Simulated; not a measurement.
A run of the program is set up as follows.

The input run.py:

```python
import json

import ase.io
import numpy as np
import spglib

import dft as az

atoms = ase.io.read("ScAs.cif")
cell, frac, numbers = spglib.find_primitive((atoms.cell[:], atoms.get_scaled_positions(), atoms.numbers), symprec=1e-5)
atoms = ase.Atoms(numbers, cell=cell, scaled_positions=frac, pbc=True)

calculation = (
    az.Crystal.from_ase(atoms)
    .calculation()
    .kpoints(8, 8, 8)
    .functional("pbe")
    .pseudopotentials(kind="paw_fr")
    .hubbard(projectors="atomic", double_counting="amf")
    .hubbard("Sc", "d", u_eff=7.0)
    .spin("noncollinear", soc=True)
    .occupations(method="cold", width=0.1)
    .density()
    .potential()
    .output_files(volumetric_format="npy")
    .electron_localization_function()
    .electric_field_gradient()
    .forces()
    .stress()
    .band_table(publish=True)
)
outcome = calculation.run(threads=2, events_out="events.jsonl")

report = outcome.report
for line in open("events.jsonl"):
    event = json.loads(line)
    if event["event"] == "scf_iter":
        d = event["data"]
        print(f"SCF {d['iter']:3d}  HF = {d['harris_foulkes_ev']:.6f} eV  dr2 = {d['dr2_ev']:.2e} eV")
    elif event["event"] in ("relax_step", "md_step"):
        d = event["data"]
        print(f"{event['event']} {d['step']:3d}  E = {d['lagrangian_ev']:.6f} eV")
np.set_printoptions(precision=5, suppress=True, linewidth=110)
print("converged:", report["converged"], "after", report["n_iterations"], "iterations")
print(f"free energy {report['free_energy_ev']:.6f} eV, Fermi level {report['fermi_energy_ev']:.4f} eV")
for key in ("band_edges_ev", "magnetization_mub", "site_moments_mub", "site_moments_nc_mub", "forces_ev_ang",
                "stress_gpa", "kpoints_frac", "eigenvalues_ev"):
    if report.get(key) is not None:
        print(key, np.array(report[key]), sep="\n")
```

The input ScAs.cif:

```cif
data_ScAs
_cell_length_a 5.53590298
_cell_length_b 5.53590298
_cell_length_c 5.53590298
_cell_angle_alpha 90.00000000
_cell_angle_beta 90.00000000
_cell_angle_gamma 90.00000000
_space_group_name_H-M_alt 'Fm-3m'
_space_group_name_Hall '-F 4 2 3'
_space_group_IT_number 225
loop_
_space_group_symop_operation_xyz
'x,y,z'
'-x,-y,-z'
'-y,x,z'
'y,-x,-z'
'-x,-y,z'
'x,y,-z'
'y,-x,z'
'-y,x,-z'
'x,-y,-z'
'-x,y,z'
'-y,-x,-z'
'y,x,z'
'-x,y,-z'
'x,-y,z'
'y,x,-z'
'-y,-x,z'
'z,x,y'
'-z,-x,-y'
'z,-y,x'
'-z,y,-x'
'z,-x,-y'
'-z,x,y'
'z,y,-x'
'-z,-y,x'
'-z,x,-y'
'z,-x,y'
'-z,-y,-x'
'z,y,x'
'-z,-x,y'
'z,x,-y'
'-z,y,x'
'z,-y,-x'
'y,z,x'
'-y,-z,-x'
'x,z,-y'
'-x,-z,y'
'-y,z,-x'
'y,-z,x'
'-x,z,y'
'x,-z,-y'
'-y,-z,x'
'y,z,-x'
'-x,-z,-y'
'x,z,y'
'y,-z,-x'
'-y,z,x'
'x,-z,y'
'-x,z,-y'
'x,y+1/2,z+1/2'
'-x,-y+1/2,-z+1/2'
'-y,x+1/2,z+1/2'
'y,-x+1/2,-z+1/2'
'-x,-y+1/2,z+1/2'
'x,y+1/2,-z+1/2'
'y,-x+1/2,z+1/2'
'-y,x+1/2,-z+1/2'
'x,-y+1/2,-z+1/2'
'-x,y+1/2,z+1/2'
'-y,-x+1/2,-z+1/2'
[... 41 lines left out ...]
'-x+1/2,-y,z+1/2'
'x+1/2,y,-z+1/2'
'y+1/2,-x,z+1/2'
'-y+1/2,x,-z+1/2'
'x+1/2,-y,-z+1/2'
'-x+1/2,y,z+1/2'
'-y+1/2,-x,-z+1/2'
'y+1/2,x,z+1/2'
'-x+1/2,y,-z+1/2'
'x+1/2,-y,z+1/2'
'y+1/2,x,-z+1/2'
'-y+1/2,-x,z+1/2'
'z+1/2,x,y+1/2'
'-z+1/2,-x,-y+1/2'
'z+1/2,-y,x+1/2'
'-z+1/2,y,-x+1/2'
'z+1/2,-x,-y+1/2'
'-z+1/2,x,y+1/2'
'z+1/2,y,-x+1/2'
'-z+1/2,-y,x+1/2'
'-z+1/2,x,-y+1/2'
'z+1/2,-x,y+1/2'
'-z+1/2,-y,-x+1/2'
'z+1/2,y,x+1/2'
'-z+1/2,-x,y+1/2'
'z+1/2,x,-y+1/2'
'-z+1/2,y,x+1/2'
'z+1/2,-y,-x+1/2'
'y+1/2,z,x+1/2'
'-y+1/2,-z,-x+1/2'
'x+1/2,z,-y+1/2'
'-x+1/2,-z,y+1/2'
'-y+1/2,z,-x+1/2'
'y+1/2,-z,x+1/2'
'-x+1/2,z,y+1/2'
'x+1/2,-z,-y+1/2'
'-y+1/2,-z,x+1/2'
'y+1/2,z,-x+1/2'
'-x+1/2,-z,-y+1/2'
'x+1/2,z,y+1/2'
'y+1/2,-z,-x+1/2'
'-y+1/2,z,x+1/2'
'x+1/2,-z,y+1/2'
'-x+1/2,z,-y+1/2'
'x+1/2,y+1/2,z'
'-x+1/2,-y+1/2,-z'
'-y+1/2,x+1/2,z'
'y+1/2,-x+1/2,-z'
'-x+1/2,-y+1/2,z'
'x+1/2,y+1/2,-z'
'y+1/2,-x+1/2,z'
'-y+1/2,x+1/2,-z'
'x+1/2,-y+1/2,-z'
'-x+1/2,y+1/2,z'
'-y+1/2,-x+1/2,-z'
'y+1/2,x+1/2,z'
'-x+1/2,y+1/2,-z'
'x+1/2,-y+1/2,z'
'y+1/2,x+1/2,-z'
'-y+1/2,-x+1/2,z'
'z+1/2,x+1/2,y'
'-z+1/2,-x+1/2,-y'
'z+1/2,-y+1/2,x'
'-z+1/2,y+1/2,-x'
'z+1/2,-x+1/2,-y'
'-z+1/2,x+1/2,y'
'z+1/2,y+1/2,-x'
'-z+1/2,-y+1/2,x'
'-z+1/2,x+1/2,-y'
'z+1/2,-x+1/2,y'
'-z+1/2,-y+1/2,-x'
'z+1/2,y+1/2,x'
'-z+1/2,-x+1/2,y'
'z+1/2,x+1/2,-y'
'-z+1/2,y+1/2,x'
'z+1/2,-y+1/2,-x'
'y+1/2,z+1/2,x'
'-y+1/2,-z+1/2,-x'
'x+1/2,z+1/2,-y'
'-x+1/2,-z+1/2,y'
'-y+1/2,z+1/2,-x'
'y+1/2,-z+1/2,x'
'-x+1/2,z+1/2,y'
'x+1/2,-z+1/2,-y'
'-y+1/2,-z+1/2,x'
'y+1/2,z+1/2,-x'
'-x+1/2,-z+1/2,-y'
'x+1/2,z+1/2,y'
'y+1/2,-z+1/2,-x'
'-y+1/2,z+1/2,x'
'x+1/2,-z+1/2,y'
'-x+1/2,z+1/2,-y'
loop_
_atom_site_label
_atom_site_type_symbol
_atom_site_symmetry_multiplicity
_atom_site_Wyckoff_symbol
_atom_site_fract_x
_atom_site_fract_y
_atom_site_fract_z
_atom_site_occupancy
As1 As 4 b 0.5000000000 0.0000000000 0.0000000000 1
Sc1 Sc 4 a 0.0000000000 0.0000000000 0.0000000000 1
```

Potentials or basis: built-in PAW.

Command:

```sh
$ python run.py
```

Question: Estimate the pressure.

Answer: -0.5 GPa.

Question: Estimate the band gap on the k mesh.

Answer: None (metal or under the smearing width).

Caveat: U without spin polarisation on a metal has little footing; the U is typed as a test and isn't derived for this compound.

Cost: the run behind this (2 atoms in its input) took 9.1 s (wall time) on 2 threads of Arm Neoverse V2. The host was shared, so the time is rough. The program was a development build.
